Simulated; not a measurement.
The same calculation of ScBO3, space group R-3c as a Python script and as an input file (unnamed code through its Python package).

The script, `scf.py`:
```python
import dft as az
import numpy as np

scbo3 = (
    az.Lattice.from_parameters(4.748, 4.748, 15.262, alpha=90, beta=90, gamma=120)
    .space_group(167)
    .atom('Sc', (0.0, 0.0, 0.5))
    .atom('B', (1 / 3, 2 / 3, 0.41667))
    .atom('O', (0.04371, 2 / 3, 0.41667))
    .primitive()
)

model = (
    scbo3.calculation()
    .functional('pbesol')
    .kpoints(spacing=0.36)
    .occupations('fixed')
    .scf(tolerance=1e-08)
    .potential()
    .density()
)
done = model.run()
r = done.report

n_atoms = len(r['lattice']['sites'])
print('F =', round(r['free_energy_ev'], 4), 'eV for', n_atoms, 'atoms')
print('E(sigma -> 0) =', round(r['energy_sigma0_ev'], 4), 'eV, TS =', round(r['entropy_ts_ev'], 5), 'eV')
print('closed by', r['closed_by'], 'after', r['n_iterations'], 'iterations')

v = done.potential()
line = v.v_es_ev.mean(axis=(0, 1))
print('planar mean of the electrostatic potential along the third grid axis (eV):')
print(np.round(line[:: max(len(line) // 12, 1)], 3))

rho = done.density()
total = sum(ch.density_e_per_ang3 for ch in rho.channels[:2]) if len(rho.channels) < 3 else rho.channels[0].density_e_per_ang3
print('grid', rho.dims, 'electrons', round(float(total.mean() * rho.cell_volume_ang3), 4))
print(f'density range {total.min():.4f} to {total.max():.4f} e/A^3')
print(np.array2string(total[:: max(rho.dims[0] // 8, 1), :: max(rho.dims[1] // 8, 1), 0], precision=3, suppress_small=True))
```

```console
$ python scf.py
DeckWarning: atom 1 (B): snapped [0.3333333333333333, 0.6666666666666666, 0.41667] → [0.3333333333333333, 0.6666666666666667, 0.4166666666666667] within snap_tolerance 1e-3; before the move an [...]
DeckWarning: atom 2 (O): snapped [0.04371, 0.6666666666666666, 0.41667] → [0.04371000000000001, 0.6666666666666667, 0.4166666666666667] within snap_tolerance 1e-3; before the move an operation that [...]
DeckWarning: basis.ecutwfc = 420 eV, auto-derived from the records' recommended cutoffs: set by Sc (normal level)
F = -7908.6435 eV for 10 atoms
E(sigma -> 0) = -7908.6435 eV, TS = 0.0 eV
closed by deck_thresholds after 7 iterations
planar mean of the electrostatic potential along the third grid axis (eV):
[1.529 2.907 4.144 4.19  4.225 3.942 2.228 1.71  3.512 4.197 4.139 4.197
 3.512 1.71 ]
grid (40, 40, 40) electrons 64.0
density range 0.0335 to 7.6639 e/A^3
[[7.279 1.714 0.237 0.212 0.083 0.212 0.237 1.714]
 [1.714 0.105 0.052 0.083 0.93  2.83  0.484 3.203]
 [0.237 0.097 0.066 0.786 6.841 1.414 0.151 0.207]
 [0.212 0.068 0.21  1.291 0.93  0.104 0.079 0.26 ]
 [0.083 0.164 0.192 0.164 0.083 0.164 0.192 0.164]
 [0.212 0.26  0.079 0.104 0.93  1.291 0.21  0.068]
 [0.237 0.207 0.151 1.414 6.841 0.786 0.066 0.097]
 [1.714 3.203 0.484 2.83  0.93  0.083 0.052 0.105]]
```
(Warnings from the package without file and line, shortened.)

`input.yaml`:
```yaml
crystal:
  lattice: { a: 4.748, b: 4.748, c: 15.262, alpha: 90.0, beta: 90.0, gamma: 120.0 }
  space_group: 167
  atoms:
    - { symbol: Sc, position: [0.0, 0.0, 0.5] }
    - { symbol: B, position: [0.3333333333333, 0.6666666666667, 0.41667] }
    - { symbol: O, position: [0.04371, 0.6666666666667, 0.41667] }
  reduce_to_primitive: true
kpoints:
  mp_grid: { kspacing: 0.36 }
hamiltonian:
  xc: pbesol
scf:
  convergence: { dr2_threshold: 1.0e-08 }
  occupations: { method: fixed }
output:
  write_density: true
  write_potential: true
```

Launched from the shell:
```console
$ dft run input.yaml --threads 1 --pin off --max-ram 3072MiB --backend cpu --events-out ev --progress --plain --runs-dir out
Warning: atom 1 (B): snapped [0.3333333333333, 0.6666666666667, 0.41667] → [0.3333333333333333, 0.6666666666666666, 0.4166666666666667] within snap_tolerance 1e-3; before the move an operation that keeps the special position carried it 1.02e-4 Å, the largest such distance
Warning: atom 2 (O): snapped [0.04371, 0.6666666666667, 0.41667] → [0.043709999999983304, 0.6666666666666666, 0.4166666666666667] within snap_tolerance 1e-3; before the move an operation that keeps the special position carried it 1.02e-4 Å, the largest such distance
crystal.space_group: 167 is read as R-3c (hexagonal axes, obverse): the typed cell holds Sc6B6O18 (Sc 6b, B 6a, O 18e). Least distances (Å): Sc–Sc 3.740, Sc–B 3.022, Sc–O 2.120, B–B 3.740, B–O 1.375, O–O 2.382
crystal.space_group generates its sites in this order, which a site index counts, at these fractional coordinates of the primitive cell where crystal.reduce_to_primitive is true, and else of the cell that is read (crystal.supercell repeats the list replica by replica, and crystal.defects acts on that): 0: Sc [0.500000, 0.500000, 0.500000]; 1: Sc [0.000000, 0.000000, 0.000000]; 2: B [0.750000, 0.750000, 0.750000]; 3: B [0.250000, 0.250000, 0.250000]; 4: O [0.460377, 0.039623, 0.750000]; 5: O [0.250000, 0.539623, 0.960377]; 6: O [0.750000, 0.460377, 0.039623]; 7: O [0.960377, 0.250000, 0.539623]; 8: O [0.539623, 0.960377, 0.250000]; 9: O [0.039623, 0.750000, 0.460377];
Engine: dft, x86_64-unknown-linux-gnu
Pseudopotentials: kind: paw
Pseudopotential: Sc, paw, valence charge 11, recommended cutoff 420 eV (normal), Sc.paw
Pseudopotential: B, paw, valence charge 3, recommended cutoff 420 eV (normal), B.paw
Pseudopotential: O, paw, valence charge 6, recommended cutoff 420 eV (normal), O.paw
Functional definition: PBEsol
  exchange = pbesol_x
  correlation = pbesol_c
Crystal: 10 atoms, lattice volume = 99.321 Å³
Basis set: ecut = 420 eV, 1937 PW (Γ)
Bands: 42, of which v1, the nominal top of the filled ones, is band 32 counted from 1 (31 counted from 0)
Symmetry: 12 space group operations
Space group: R-3c (ITA 167), of the structure as read, at distance tolerance 4.6e-5 Å
k-points: 19 of 125
Non-local potential: Sc, projectors of the file, l = 0: 3, l = 1: 2, l = 2: 3, l = 3: 1
Non-local potential: B, projectors of the file, l = 0: 2, l = 1: 2, l = 2: 1
Non-local potential: O, projectors of the file, l = 0: 2, l = 1: 2, l = 2: 1
PAW form: soft (Blöchl's): semilocal exchange-correlation on the pseudo side does not see the compensation charge
PAW frozen core: Sc, regenerated for the run's functional, and the local potential with it (the file was generated under x = pbe(κ = 0.804, μ = 0.2195149727645171), c = pbe(β = 0.06672455060314922))
PAW frozen core: B, regenerated for the run's functional, and the local potential with it (the file was generated under x = pbe(κ = 0.804, μ = 0.2195149727645171), c = pbe(β = 0.06672455060314922))
PAW frozen core: O, regenerated for the run's functional, and the local potential with it (the file was generated under x = pbe(κ = 0.804, μ = 0.2195149727645171), c = pbe(β = 0.06672455060314922))
PAW one-centre angular grid: Sc, 590 points (default); XC on 64 Gauss nodes
PAW one-centre angular grid: B, 110 points (default); XC on 64 Gauss nodes
PAW one-centre angular grid: O, 110 points (default); XC on 64 Gauss nodes
Initial density: superposition of atomic densities (neutral atoms: chi_scale 0, normalization atom), corrected by the library's trained network
Initial wavefunctions: pseudopotential atomic-orbital guess
Functional: x = pbesol(κ = 0.804, μ = 0.12345679012345678), c = pbesol(β = 0.046)
SCF iter   1: F=—  HF=-7908.686444 eV  |F-HF|=—  |Δ(HF+E_count)|=         —  Δρ=1.43e-2  dr2=1.59e-1  ethr=1.77e-3  ⟨swp⟩=4.5  Hψ=2817  notcnv=0  defer=120
preconditioner: auto → Resta (q_TF=auto, 2.536 Å⁻¹)  ε∞=4.2  [insulator: Δε(μ)=4.193 eV  Ē_g=16.162 eV  n_scr=22 (ndim 8)  ℏωp=28.9 eV  f_vac=0.000  ε∞_Penn≈4.2]
SCF iter   2: F=—  HF=-7908.644378 eV  |F-HF|=—  |Δ(HF+E_count)|=   4.21e-2  Δρ=2.96e-3  dr2=5.84e-3  ethr=2.48e-4  ⟨swp⟩=2.0  Hψ=1329  notcnv=0  defer=147
SCF iter   3: F=—  HF=-7908.643479 eV  |F-HF|=—  |Δ(HF+E_count)|=   9.00e-4  Δρ=1.35e-3  dr2=1.49e-3  ethr=9.12e-6  ⟨swp⟩=2.7  Hψ=1251  notcnv=0  defer=147
SCF iter   4: F=—  HF=-7908.643437 eV  |F-HF|=—  |Δ(HF+E_count)|=   4.14e-5  Δρ=3.51e-4  dr2=1.22e-4  ethr=2.34e-6  ⟨swp⟩=2.6  Hψ=1354  notcnv=0  defer=150
SCF iter   5: F=—  HF=-7908.643451 eV  |F-HF|=—  |Δ(HF+E_count)|=   1.39e-5  Δρ=5.21e-5  dr2=2.85e-6  ethr=1.91e-7  ⟨swp⟩=2.1  Hψ=1331  notcnv=0  defer=133
SCF iter   6: F=—  HF=-7908.643452 eV  |F-HF|=—  |Δ(HF+E_count)|=   1.05e-6  Δρ=6.86e-6  dr2=3.65e-8  ethr=4.46e-9  ⟨swp⟩=2.0  Hψ=1064  notcnv=0  defer=102
SCF iter   7: F=-7908.643452 eV  HF=-7908.643452 eV  |F-HF|=6.61e-10  |Δ(HF+E_count)|=   6.34e-8  Δρ=1.10e-6  dr2=1.31e-9  ethr=1.56e-11  ⟨swp⟩=9.3  Hψ=2764  notcnv=0
SCF 1 converged in 7 iterations: F = -7908.643452 eV  dr2 = 1.31e-9
  greatest PAW one-centre occupation: 0.998 electrons in one spin orbital (limit 2), on the Sc atom at site 0 (counted from 0), in its partial waves of l = 0
SCF converged after 7 iterations
Free energy (F): -7908.643452 eV
Harris-Foulkes:  -7908.643452 eV  (|F-HF|=6.61e-10)
Internal energy: -7908.643452 eV  (E = F + TS)
E sigma→0 (E₀):  -7908.643452 eV
Fermi energy:    6.843547 eV
--- Per-component energies (eV) ---
  E_band       = -372.887357
  E_kinetic    = 1681.240975
  E_local      = -3652.059230  (includes V_loc(G=0)·N_el)
  E_nonlocal   = 471.951158
  E_hartree    = 1237.181686
  E_xc         = -711.077531
  E_vxc        = -898.601993  (∫ρ·V_xc dr)
  E_paw        = -2929.052669  (= ΣΔE_a)
  E_vpaw       = -449.797029  (= ΣTr[D̂ρ^β])
  E_aug_tail   = 0.015213  (compensation charges beyond the density's cutoff)
  E_ewald      = -4007.342255
  E_core_change = 0.499199  (= ΣΔE_core)
  E_smearing   = -0.000000  (= −TS)
  E_closure    = -0.000000  (closes the sum)
  Σ components = -7908.643452   (vs F -7908.643452, Δ=0.00e0)
--- Band table (eV; the first three rows and the last of 19) ---
  k-point 0: bands = ["-40.4194", "-40.4031", "-19.2798", "-19.2798", "-19.2718", "-19.1705", "-19.1705", "-19.0603", "-12.0345", "-11.0468", "-10.2183", "-10.2183", "-9.6523", "-9.6523", "1.1737", "1.3766", "1.3801", "1.6527", "1.6527", "2.2831", "2.2831", "4.1994", "4.1994", "4.6348", "5.3488", "5.6751", "5.6751", "5.8536", "5.8536", "6.3838", "6.7964", "6.7964", "11.7455", "11.7455", "11.7970", "11.9269", "11.9269", "12.6099", "13.4452", "13.5735", "13.9901", "13.9901"]
  k-point 1: bands = ["-40.4177", "-40.4045", "-19.2752", "-19.2734", "-19.2496", "-19.1883", "-19.1839", "-19.0791", "-11.8645", "-11.1712", "-10.1754", "-10.1049", "-9.8074", "-9.7351", "1.0428", "1.3462", "1.6103", "1.8897", "2.0559", "2.1441", "2.4736", "3.6869", "4.3873", "4.9218", "5.3587", "5.3601", "5.5440", "5.7920", "5.8161", "6.3614", "6.4383", "6.7273", "11.6438", "11.7530", "11.8416", "11.9072", "11.9268", "12.4768", "13.2758", "13.9134", "14.0493", "14.4200"]
  k-point 2: bands = ["-40.4135", "-40.4084", "-19.2592", "-19.2533", "-19.2244", "-19.2160", "-19.1940", "-19.1292", "-11.5192", "-11.3162", "-10.1018", "-10.0533", "-10.0095", "-9.9195", "1.1302", "1.2367", "1.7552", "2.0806", "2.5979", "2.6735", "2.7509", "3.3632", "4.3806", "4.5478", "5.0602", "5.0635", "5.3328", "5.6968", "5.7998", "5.8207", "6.5502", "6.7082", "11.6312", "11.7388", "11.9217", "11.9458", "12.0706", "12.2558", "13.3220", "13.7407", "14.2593", "14.2775"]
  k-point 18: bands = ["-40.4116", "-40.4106", "-19.2890", "-19.2567", "-19.2324", "-19.2005", "-19.1532", "-19.1268", "-11.5502", "-11.4363", "-10.0397", "-10.0223", "-9.9507", "-9.8924", "1.0194", "1.1854", "2.0026", "2.0464", "2.2046", "2.3189", "2.8955", "3.1508", "4.6670", "4.6975", "4.8906", "4.9414", "5.7151", "5.8371", "5.8934", "6.1517", "6.2464", "6.4442", "11.6519", "11.8238", "11.9906", "12.0613", "12.1172", "12.1235", "13.8759", "14.1054", "14.2561", "14.4118"]
```

Notes:
- Absolute energies stand on the zero of these potentials, so only differences at equal settings mean something. 
- The run is spin-unpolarised.
- The fields are valence quantities on the plane-wave grid; their values near the nuclei depend on the potentials.
- The starting cell is as deposited in a crystallographic database; the results hold for this polymorph, which needn't be the stable one.

(Lines on the test bed's own set-up are left out of the output.)

Time and hardware: 3 timed runs behind this (inputs of 10 atoms) needed 7.9 to 10 s of wall time each, on one thread (processor not recorded). The program was a development build.
